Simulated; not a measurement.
# YCI: computed properties

All numbers below come from DFT PBE+D3(BJ), scalar-relativistic, plane waves, PAW.

Plane waves to 420 eV, a k mesh through Γ of 10×10×4 on the computed 6-atom cell and Gaussian smearing (0.10 eV); no spin polarisation.

The structure is relaxed at this level of theory with its symmetry kept. Whether it is the stable form of this composition wasn't checked.

```cif
data_structure
_symmetry_space_group_name_H-M 'C2/m'
_symmetry_Int_Tables_number 12
_cell_length_a 7.2066
_cell_length_b 3.8599
_cell_length_c 10.3827
_cell_angle_alpha 90.000
_cell_angle_beta 93.770
_cell_angle_gamma 90.000
_cell_volume 288.19
loop_
_atom_site_label
_atom_site_type_symbol
_atom_site_symmetry_multiplicity
_atom_site_Wyckoff_symbol
_atom_site_fract_x
_atom_site_fract_y
_atom_site_fract_z
_atom_site_occupancy
Y1 Y 4 i 0.64413 0.50000 0.13324 1
C1 C 4 i 0.92323 0.50000 0.03185 1
I1 I 4 i 0.67344 0.50000 0.66493 1
```

Q: Density of states at the Fermi level?

A: 1.49 states/eV per cell.

Q: Löwdin character within 0.5 eV of the Fermi level?

A: Y 4d 60 %, C 2p 29 %, I 5p 8 %.

Spin-orbit coupling is left out, which matters for the bands of heavy elements.

Cost: the PBE+D3(BJ) single point behind this (6 atoms in its input) took 2.4 min (wall time) on one thread (processor not recorded). The program was a development build.
